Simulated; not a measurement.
Computed with an electronic-structure code, DFT PBE, scalar-relativistic, plane waves, PAW. All cells share a 420 eV cutoff and Γ-centred k meshes spaced about 0.3 Å⁻¹ or finer (0.25 for metals, 2π included). No spin polarisation.

#1 is a structure of Rb2PtC2 on record, a cell as deposited in COD. #2 is the lowest cell that a search over 22 trial structures found without seeing #1, relaxed at this level.

#1.

```cif
data_structure
_symmetry_space_group_name_H-M 'P-3m1'
_symmetry_Int_Tables_number 164
_cell_length_a 5.3688
_cell_length_b 5.3688
_cell_length_c 5.2245
_cell_angle_alpha 90.000
_cell_angle_beta 90.000
_cell_angle_gamma 120.000
_cell_volume 130.42
loop_
_atom_site_label
_atom_site_type_symbol
_atom_site_symmetry_multiplicity
_atom_site_Wyckoff_symbol
_atom_site_fract_x
_atom_site_fract_y
_atom_site_fract_z
_atom_site_occupancy
Rb1 Rb 2 d 0.33333 0.66667 0.27580 1
Pt1 Pt 1 a 0.00000 0.00000 0.00000 1
C1 C 2 c 0.00000 0.00000 0.37940 1
```

#2.

```cif
data_structure
_symmetry_space_group_name_H-M 'P-3m1'
_symmetry_Int_Tables_number 164
_cell_length_a 5.4724
_cell_length_b 5.4724
_cell_length_c 5.2369
_cell_angle_alpha 90.000
_cell_angle_beta 90.000
_cell_angle_gamma 120.000
_cell_volume 135.82
loop_
_atom_site_label
_atom_site_type_symbol
_atom_site_symmetry_multiplicity
_atom_site_Wyckoff_symbol
_atom_site_fract_x
_atom_site_fract_y
_atom_site_fract_z
_atom_site_occupancy
Rb1 Rb 2 d 0.33333 0.66667 0.77491 1
Pt1 Pt 1 b 0.00000 0.00000 0.50000 1
C1 C 2 c 0.00000 0.00000 0.87826 1
```

Task: Did the search find #1's structure, and how do the energies compare once #1 is relaxed?

Result: #1 relaxes into the same structure; its volume changes by 4.2 % to 27.17 Å³/atom. The two are level, and the search found it.

Spin–orbit coupling, which can matter for Pt, is left out. Some structure types and database cells were kept out of the candidates from the start, so a known form may be missing.

Cost: 3 of the runs behind this (PBE cell relaxation; inputs of 5 atoms) needed 27 to 31 s of wall time each, on one thread of Arm Neoverse V1. Launch command: `dft run input.yaml --threads 1 --pin off --max-ram 2560MiB --backend cpu --events-out ev --progress --plain --runs-dir out`. The hosts were shared, and the program was a development build.
